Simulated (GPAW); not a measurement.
# CuPd (P1) in GPAW: single point with PBEsol

Aim: the single point of CuPd with PBEsol.

All numbers are computed with GPAW 26.7.0; they aren't measurements. Logs are shortened: lines on timing, memory, paths and dates and some standing lists are left out, and cuts for length are marked. The log counts tension as positive stress, the text compression.

## 1. The cell of the first run

The typed cell holds 2 atoms: a = 4.500 Å, b = 4.500 Å, c = 4.500 Å, α = 35.04°, β = 35.04°, γ = 35.04°.

The cell comes from a database or a generator and needn't be the stable form of this composition.

## 2. Single point, PBEsol (atoms moved at random, drawn with an rms of 0.05 Å)

File run.py:

```python
from ase import Atoms
from ase.dft.bandgap import bandgap
from ase.io import write
from ase.units import GPa
from ase.parallel import parprint
from gpaw import GPAW, PW, setup_paths

setup_paths.insert(0, '.')

atoms = Atoms(['Pd', 'Cu'],
              cell=[[1.3545766024, 0.782065166, 4.2189548006],
                    [-1.3545766024, 0.782065166, 4.2189548006],
                    [0.0, -1.5641303321, 4.2189548006]],
              scaled_positions=[[0.481549, 0.521289, 0.493725],
                                [0.010845, -0.007512, -0.006555]],
              pbc=True)

calc = GPAW(mode=PW(600),
            xc='PBEsol',
            kpts={'size': (11, 11, 11), 'gamma': True},
            occupations={'name': 'fermi-dirac', 'width': 0.05},
            nbands=26,
            convergence={'density': 1e-05, 'energy': 1e-05},
            maxiter=150,
            txt='gpaw.txt')
atoms.calc = calc
energy = atoms.get_potential_energy()
forces = atoms.get_forces()
stress = atoms.get_stress()
calc.write('gs.gpw')
write('result.traj', atoms)
parprint(f'Energy: {energy:.6f} eV')
parprint('Forces (eV/A):')
parprint(forces.round(4))
parprint('Stress (GPa):', (stress / GPa).round(3))
parprint('Fermi level:', round(calc.get_fermi_level(), 4), 'eV')
parprint(f'Gap: {bandgap(calc)[0]:.4f} eV, direct: {bandgap(calc, direct=True)[0]:.4f} eV')
```

Potentials or basis: PAW data sets generated in the run's folder for this functional, pw.

Launch:

```
> gpaw-setup -f PBEsol Cu Pd
> OMP_NUM_THREADS=1 mpirun -n 4 gpaw python run.py
```

gpaw.txt:

```text
__  _  _
 | _ |_)|_||  |
 |__||  | ||/\| - 26.7.0

Input parameters:
  mode=PW(ecut=600.0),
  convergence={'density': 1e-05, 'energy': 1e-05},
  kpts=MonkhorstPack(size=(11, 11, 11), gamma=True),
  maxiter=150,
  nbands=26,
  occupations=Occupations(name='fermi-dirac', width=0.05),
  xc=XC(name='PBEsol')

Diagonalizing LCAO Hamiltonian
Converting LCAO to pw mode

       Pd

       Cu

Atoms  # Å, Bohr magnetons
|   | symbol |         x |        y |         z |    initial magnetic moments |
|---|--------|-----------|----------|-----------|-----------------------------|
| 0 |     Pd | -0.053831 | 0.012034 |  6.313932 | ( 0.0000,  0.0000,  0.0000) |
| 1 |     Cu |  0.024866 | 0.012859 | -0.013593 | ( 0.0000,  0.0000,  0.0000) |

Unit cell  # Å
| periodic |         x |         y |        z |  lengths |    angles |
|----------|-----------|-----------|----------|----------|-----------|
|      yes |  1.354577 |  0.782065 | 4.218955 | 4.499565 | 35.040895 |
|      yes | -1.354577 |  0.782065 | 4.218955 | 4.499565 | 35.040895 |
|      yes |  0.000000 | -1.564130 | 4.218955 | 4.499565 | 35.040895 |

Number of symmetries: 1
Symmetry operations  # r_c * U_cc + t_c -> r_c
|   | kind |            matrix            |
|---|------|------------------------------|
| 0 |  E   |  1, 0, 0,  0, 1, 0,  0, 0, 1 |

BZ-sampling:
  Number of BZ points: 1331
  Number of IBZ points: 666

  Monkhorst-Pack size: [11, 11, 11]
  Monkhorst-Pack shift: [0, 0, 0]

K-points  # in reciprocal-cell coordinates
|     |                                coordinates |     weight |
|-----|--------------------------------------------|------------|
|   0 | (  0.00000000,   0.00000000,   0.00000000) | 0.00075131 |
|   1 | (  0.00000000,   0.00000000,   0.09090909) | 0.00150263 |
|   2 | (  0.00000000,   0.00000000,   0.18181818) | 0.00150263 |
|   3 | (  0.00000000,   0.00000000,   0.27272727) | 0.00150263 |
|   4 | (  0.00000000,   0.00000000,   0.36363636) | 0.00150263 |
|   5 | (  0.00000000,   0.00000000,   0.45454545) | 0.00150263 |
|   6 | (  0.00000000,   0.09090909,  -0.45454545) | 0.00150263 |
|   7 | (  0.00000000,   0.09090909,  -0.36363636) | 0.00150263 |
|   8 | (  0.00000000,   0.09090909,  -0.27272727) | 0.00150263 |
|   9 | (  0.00000000,   0.09090909,  -0.18181818) | 0.00150263 |
| ... |                                            |            |
| 665 | (  0.45454545,   0.45454545,   0.45454545) | 0.00150263 |

Plane wave coefficients: 928
Cutoff: 600.0 eV

Spin-components: 1 (collinear spins)
Bands:           26
Projectors:      12
Spin-degeneracy: 2
Datatype:        complex128

Parallelization:
  kpt:    4
  domain: 1
  band:   1

Density:
  Valence electrons: 27.0
  Components: 1
  Grid points: [27 27 27]
  Charge: 0.0  # |e|

Potential:
  Grid points: [27 27 27]

species:
  Pd:
    name:    Palladium
    Z:       46.0
    valence: 16
    core:    30
    charge:  0.0  # [|e|]
    compensation charges:
      type: gauss
      rc: 0.38  # [Å]
      lmax: 2
    cutoffs:
      filter: 2.38  # [Å]
      core: 2.28  # [Å]
    projectors
    | kind |    occ | energy [eV] | rcut [Å] |
    |------|--------|-------------|----------|
    |   5s |  0.000 |      -3.290 |    1.228 |
    |   4p |  6.000 |     -51.151 |    1.360 |
    |   5p |  0.000 |      -0.235 |    1.360 |
    |   4d | 10.000 |      -4.049 |    1.228 |
    |    s |        |      23.922 |    1.228 |
    |    d |        |      23.162 |    1.228 |

    Using partial waves for Pd as LCAO basis

  Cu:
    name:    Copper
    Z:       29.0
    valence: 11
    core:    18
    charge:  0.0  # [|e|]
    compensation charges:
      type: gauss
      rc: 0.33  # [Å]
      lmax: 2
    cutoffs:
      filter: 2.06  # [Å]
      core: 2.43  # [Å]
    projectors
    | kind |    occ | energy [eV] | rcut [Å] |
    |------|--------|-------------|----------|
    |   4s |  1.000 |      -4.607 |    1.164 |
    |   4p |  0.000 |      -0.637 |    1.164 |
    |   3d | 10.000 |      -5.060 |    1.058 |
    |    s |        |      22.604 |    1.164 |
    |    p |        |      26.574 |    1.164 |
    |    d |        |      22.151 |    1.058 |

    Using partial waves for Cu as LCAO basis

Reference energy: -182145.080676  # eV

eigensolver:
  PPCG
  Converge bands: occupied
  niter=2

density mixing:
  MSR1-Mixer
  Pratt-step length: 0.05
  Maximum mixing coefficient: 0.75
  Old densities: 10
  SVD Regularization: 0.005
  Good broyden scale: 1.0
  Trust region scale: 1.0
  Backstep threshold: 4.0
  History deletion threshold: 6.0
  Fourier metric: weight=20.0, sigma=0.015

occupation numbers:
  Fermi-Dirac:
    width: 0.0500  # eV

poisson solver:
  ecut: 4800.0  # eV

xc functional:
  name: PBEsol with 2 nearest neighbor stencil

convergence criteria:
- Maximum integral of absolute [dens]ity change: 1e-05 electrons / valence electron
- Maximum [total energy] change in last 3 cyles: 1e-05 eV / valence electron
- Maximum integral of absolute [eigenst]ate change: 4e-08 eV^2 / valence electron
maximum number of iterations: 150

SCF iterations
|iter     | |      energy | eigst |  dens |
|---------|-|-------------|-------|-------|
|iter:   1| |  -11.365065 | -0.04 |       |
|iter:   2| |  -10.572127 | -2.37 | -0.91 |
|iter:   3| |   -9.304332 | -1.44 | -0.99 |
|iter:   4| |   -9.027702 | -2.52 | -1.45 |
|iter:   5| |   -9.013610 | -3.88 | -1.95 |
|iter:   6| |   -9.001920 | -3.57 | -2.13 |
|iter:   7| |   -9.001666 | -5.38 | -3.05 |
|iter:   8| |   -9.001659c| -5.67 | -3.31 |
|iter:   9| |   -9.001654c| -7.16 | -3.96 |
|iter:  10| |   -9.001654c| -7.48c| -4.44 |
|iter:  11| |   -9.001654c| -8.28c| -5.24c|

Converged in 11 steps
Energy contributions relative to reference atoms: (reference = -182145.080676)

Energy contributions:
  Kinetic:         -16.762029
  Coulomb:           9.328687
  Zero:             -0.097766
  External:          0.000000
  Xc:               -1.467466
  Entropy:          -0.006160
  Spinorbit:         0.000000
  ----------------------------
  Free energy:      -9.004734
  Extrapolated:     -9.001654

dipole moment: (-5.932090, -3.277050, 9.027751)  # |e|*Ang

Fermi level: 8.420
Eigenvalues  # (at kpt = [0.000, 0.000, 0.000])
| band index |      eig [eV] | occ [0-2] |
|------------|---------------|-----------|
|          0 |       -41.408 |     2.000 |
|        ... |               |           |
|          6 |         5.441 |     2.000 |
|          7 |         5.902 |     2.000 |
|          8 |         5.908 |     2.000 |
|          9 |         6.100 |     2.000 |
|         10 |         6.913 |     2.000 |
|         11 |         6.917 |     2.000 |
|         12 |         8.008 |     1.999 |
|         13 |         8.017 |     1.999 |
|         14 |         9.043 |     0.000 |
|         15 |        14.955 |     0.000 |
|         16 |        25.957 |     0.000 |
|         17 |        28.243 |     0.000 |
|         18 |        28.266 |     0.000 |
|         19 |        28.581 |     0.000 |
|         20 |        32.718 |     0.000 |
|         21 |        32.785 |     0.000 |
|        ... |               |           |
|         25 |        34.888 |     0.000 |

No gap
No difference between direct/indirect transitions

Forces  # eV/Ang
|        x |        y |        z |
|----------|----------|----------|
|  0.15392 |  0.00156 |  0.00822 |  # Pd   0
| -0.15392 | -0.00156 | -0.00819 |  # Cu   1

Stress tensor  # eV/Ang^3
|         x |        y |         z |
|-----------|----------|-----------|
|  0.021290 | 0.000027 | -0.000011 |
|  0.000027 | 0.021052 |  0.001180 |
| -0.000011 | 0.001180 |  0.011312 |

# Writing to gs.gpw (mode='')
```

It took 2.8 min on 4 MPI ranks of Arm Neoverse V2, shared host; peak memory 0.28 GiB.

What came out:

```yaml
Free_energy: -9.0047 eV
Pressure: -2.9 GPa
Largest_force: 0.154 eV/Å
Band_gap_on_the_k_mesh: none (metal or under the smearing width)
```

Forces in eV/Å, atoms in the order of the input:
```
Pd   0.154  0.002  0.008
Cu  -0.154 -0.002 -0.008
```

Stress tensor (GPa, compression positive):
```
-3.41  0.00  0.00
 0.00 -3.37 -0.19
 0.00 -0.19 -1.81
```

Caveat: with these Cu and Au data sets, volumes or pressures lay over 1.5 % or 2 GPa off other programs in two to four cells of ten; the program warned that so skewed a cell can give wrong results.
